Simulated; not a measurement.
A surface is cut from this relaxed crystal of Ta$_{5}$As$_{4}$:

```xyz
9
Lattice="-4.8925 4.8925 1.6957 4.8925 -4.8925 1.6957 4.8925 4.8925 -1.6957" Properties=species:S:1:pos:R:3 pbc="T T T"
Ta    0.0000    0.0000    0.0000
Ta    2.9913    6.1832    0.0000
Ta    1.2907    1.9012    1.6957
Ta    1.9012   -1.2907    1.6957
Ta    3.6018    2.9913    0.0000
As    0.5052    6.9828    0.0000
As    2.0904    4.3873    1.6957
As    4.3873   -2.0904    1.6957
As    2.8021    0.5052    0.0000
```

Miller indices refer to the conventional cell of I4/m (No. 87), a = 9.785 Å, b = 9.785 Å, c = 3.391 Å, α = 90.00°, β = 90.00°, γ = 90.00°.

Computed with DFT PBEsol, scalar-relativistic, plane waves, PAW. Cutoff 420 eV, Gaussian smearing of 0.10 eV, no spin polarisation. A dipole correction acts along the normal.

The slab isn't stoichiometric, so its surface energy depends on the chemical potentials; it is given with the excess atoms taken from the element's standard state, a limit at which the compound may itself be unstable, so the figure can be too low.

A relaxed slab with low-index faces, about a nanometre thick, has these properties:

```json
{"Surface energy with the excess atoms taken from the elements": "2.26 J/m²", "Work function": "4.92 eV"}
```

(1) Which low-index plane was cut, and which atoms end it?

Spin-orbit coupling is left out, which matters for the bands of heavy elements.

Answers

(1) The (110) plane, with As in the top plane and As in the bottom one as cut, before relaxation. The planes from bottom to top: As, Ta, Ta, Ta, As, TaAs, TaAs, As, Ta, Ta, Ta, As.

Timing: 5 of the runs behind this took 4.1 s to 33 min of wall time each (median 1.7 min), on 1 to 4 threads of Arm Neoverse V1 (where recorded). Among them: PBEsol single point (2 runs, 9 to 14 atoms), 1.7 to 6.5 min each on one thread; PBEsol relaxation (14 atoms), 33 min on one thread. This isn't a like-for-like benchmark. Some hosts were shared with other jobs. The program was a development build.
